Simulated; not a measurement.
Sr3SnO:

```
Sn Sr O
1.0
     5.12000    0.00000    0.00000
     0.00000    5.12000    0.00000
     0.00000    0.00000    5.12000
Sn Sr O
1 3 1
Direct
  0.00000 0.00000 0.00000
  0.50000 0.50000 0.00000
  0.50000 0.00000 0.50000
  0.00000 0.50000 0.50000
  0.50000 0.50000 0.50000
```

| Quantity | Value |
| --- | --- |
| Program | unnamed code |
| Task | relaxation of cell and atoms |
| Functional | RPBE |
| Dispersion | D3(BJ) |
| Potentials or basis | built-in PAW |
| Cutoff | 420 eV (not typed: the program's choice for these potentials) |
| k mesh | 5 × 5 × 5 |
| Occupations | fermi-dirac, width 0.05 eV |
| Spin | no spin polarisation |

At the start: volume 26.84 Å³/atom.

Q: How do energy, volume and symmetry change on relaxing?

A: It ends after 8 steps and the volume is 20.97 Å³/atom (-21.9 %); space group Pm-3m (No. 221, to 0.05 Å).

The path:
```csv
step,energy change (eV),largest force (eV/Å),volume (Å³)
1,0.0000,0.0000,134.22
2,-1.3065,0.0000,115.53
3,-1.4726,0.0000,98.94
4,-1.5791,0.0000,105.96
5,-1.5826,0.0000,104.96
6,-1.5775,0.0000,104.96
7,-1.5776,0.0000,104.83
8,-1.5775,0.0000,104.83
```

Final structure:
```xyz
5
Lattice="4.7151 0.0000 0.0000 0.0000 4.7151 0.0000 0.0000 0.0000 4.7151" Properties=species:S:1:pos:R:3 pbc="T T T"
Sn    0.0000    0.0000    0.0000
Sr    2.3576    2.3576    0.0000
Sr    2.3576    0.0000    2.3576
Sr    0.0000    2.3576    2.3576
O     2.3576    2.3576    2.3576
```

Caveat: the volume moved by over 15 %; the plane-wave basis is chosen anew once the cell has moved, so the energies of steps on either side of that aren't comparable; the volume moved by -22 % from the deposited cell, more than functionals usually miss; pairwise dispersion overbinds metals, which lowers pressure and volume; the PAW data sets come from PBE, with cores solved anew for the run's functional, which leaves a small shift of forces and pressure.

The RPBE+D3(BJ) cell relaxation behind this (5 atoms in its input) needed 26 s on 2 threads of Intel Xeon at 2.5 GHz (Skylake/Cascade Lake), with a peak memory of 0.43 GiB. The command was `dft run input.yaml --threads 2 --pin off --max-ram 5632MiB --backend cpu --events-out ev --progress --plain --runs-dir out`. The host was shared, and the program was a development build.
